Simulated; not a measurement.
The system is CdSe (Cadmoselite).

```
Cd Se
1.0
     4.30000    0.00000    0.00000
    -2.15000    3.72391    0.00000
     0.00000    0.00000    7.02000
Cd Se
2 2
Direct
  0.66667 0.33333 0.50000
  0.33333 0.66667 0.00000
  0.66667 0.33333 0.88500
  0.33333 0.66667 0.38500
```

Base run:

| Item | Value |
| --- | --- |
| Program | unnamed code |
| Functional | r2SCAN |
| Potentials or basis | all-electron LAPW, scalar-relativistic |
| Cutoff | 257 eV (chosen from the basis error) |
| Basis error allowed | 0.002 eV/atom |
| k mesh | 7 × 7 × 4 |
| Occupations | fermi-dirac, width 0.05 eV |
| Spin | no spin polarisation |

Its results: band gap on the k mesh 1.20 eV, direct; pressure 1.6 GPa; largest force 0.278 eV/Å.

**Question.** The run is repeated on the same cell with these changes: functional from r2SCAN to PBEsol. What comes out?

**Answer.** Band gap on the k mesh 0.58 eV, direct; pressure 0.2 GPa; largest force 0.265 eV/Å.

r2SCAN gives the wider gap, since meta-GGAs in the generalised Kohn-Sham scheme recover part of the derivative discontinuity.

Wall-clock times with 4 atoms in the input: PBEsol band structure, 68 s; r2SCAN band structure, 80 s. They ran on 2 threads of Intel Xeon at 2.5 GHz (Skylake/Cascade Lake). The times give a sense of scale, and aren't a controlled comparison. The hosts were shared, and the program was a development build.
